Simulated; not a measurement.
# ZrO2: the band gap up the ladder of functionals

One table from this session's results is given with a row withheld; the runs are named, their logs left out.

Code: an electronic-structure code. PAW datasets, plane waves. The values are computed, spin-unpolarised, and not measurements.

### Starting point

The cell was relaxed beforehand with r2SCAN.

Space group Pnma (No. 62), orthorhombic; a = 7.676 Å, b = 3.446 Å, c = 5.418 Å in the conventional setting, 11.94 Å³ an atom. Around Zr lie 7 O at 2.07–2.25 Å; around O lie 4 Zr at 2.15–2.25 Å; around O lie 3 Zr at 2.07–2.12 Å.

Structure file:

```
Zr O
1.0
     7.67565    0.00000    0.00000
     0.00000    3.44626    0.00000
     0.00000    0.00000    5.41801
Zr O
4 8
Direct
  0.83071 0.25000 0.14453
  0.33071 0.25000 0.35547
  0.66929 0.75000 0.64453
  0.16929 0.75000 0.85547
  0.10988 0.25000 0.10801
  0.35644 0.75000 0.12981
  0.85644 0.75000 0.37019
  0.60988 0.25000 0.39199
  0.39012 0.75000 0.60801
  0.14356 0.25000 0.62981
  0.64356 0.25000 0.87019
  0.89012 0.75000 0.89199
```

Set-up of the first run:

input.yaml

```yaml
crystal:
  lattice:
    - [7.6756453801, 0.0, 0.0]
    - [0.0, 3.4462622744, 0.0]
    - [0.0, 0.0, 5.4180121869]
  atoms:
    - { symbol: Zr, position: [0.8307090935, 0.25, 0.1445299876] }
    - { symbol: Zr, position: [0.3307090935, 0.25, 0.3554700124] }
    - { symbol: Zr, position: [0.6692909065, 0.75, 0.6445299876] }
    - { symbol: Zr, position: [0.1692909065, 0.75, 0.8554700124] }
    - { symbol: O, position: [0.1098840038, 0.25, 0.1080114274] }
    - { symbol: O, position: [0.3564355782, 0.75, 0.1298096705] }
    - { symbol: O, position: [0.8564355782, 0.75, 0.3701903295] }
    - { symbol: O, position: [0.6098840038, 0.25, 0.3919885726] }
    - { symbol: O, position: [0.3901159962, 0.75, 0.6080114274] }
    - { symbol: O, position: [0.1435644218, 0.25, 0.6298096705] }
    - { symbol: O, position: [0.6435644218, 0.25, 0.8701903295] }
    - { symbol: O, position: [0.8901159962, 0.75, 0.8919885726] }
kpoints:
  mp_grid: { grid: [4, 8, 6] }
  band_path:
    path:
      - [[0.0, 0.0, 0.0], [0.5, 0.0, 0.0], [0.5, 0.5, 0.0], [0.0, 0.5, 0.0], [0.0, 0.0, 0.0], [0.0, 0.0, 0.5], [0.5, 0.0, 0.5], [0.5, 0.5, 0.5], [0.0, 0.5, 0.5], [0.0, 0.0, 0.5]]
      - [[0.5, 0.0, 0.0], [0.5, 0.0, 0.5]]
      - [[0.0, 0.5, 0.0], [0.0, 0.5, 0.5]]
      - [[0.5, 0.5, 0.0], [0.5, 0.5, 0.5]]
    npoints: 10
hamiltonian:
  xc: pbe
scf:
  occupations: { method: fermi_dirac, width: 0.02 }
  n_extra_bands: 7
output:
  forces: true
  stress: true
  eigenvalues: true
  write_density: true
  write_potential: true
  elf: true
  volumetric_format: npy
```

Among the steps run: Band structure with PBE; r2SCAN at the same geometry; HSE06; PBE+SOC at the same geometry; PBE0 at the same geometry.

One of the session's tables, all rows but one given; the rest of the session is left out.

```
  level  gap (eV)
    PBE      4.15
 r2SCAN         ?
  HSE06      5.80
PBE+SOC      4.15
   PBE0      6.57
```

**Question.** Estimate the row for r2SCAN.

**Answer.** gap (eV): 4.68. In the column «gap (eV)» it lies between PBE+SOC (4.15) and HSE06 (5.80).

Meshes: PBE 4×8×6, r2SCAN 4×8×6, HSE06 2×4×4, PBE+SOC 4×8×6, PBE0 2×4×4

What this shows: The gap runs from 4.15 eV (PBE) to 6.57 eV (PBE0). Against HSE06, PBE is short by 1.65 eV, at 71 % of it, and r2SCAN 81 %. PBE0 lies 0.77 eV above HSE06, which differs from it by screening the long-range exchange.

Caveats from the session: Warnings in the runs' records: stress scf threshold loose, stress exchange threshold loose.

Cost: 5 timed runs behind this (inputs of 12 atoms) took 4.8 to 54 s of wall time each (median 14 s), on one NVIDIA H100 GPU, with 2 threads of AMD EPYC 7R13 (Zen 3). Among them: r2SCAN single point, 4.8 s; PBE band structure, 6.7 s; PBE0 single point, 46 s; HSE06 single point, 54 s. The times give a sense of scale, and aren't a controlled comparison. The hosts were shared, so the times are rough. The program was a development build.
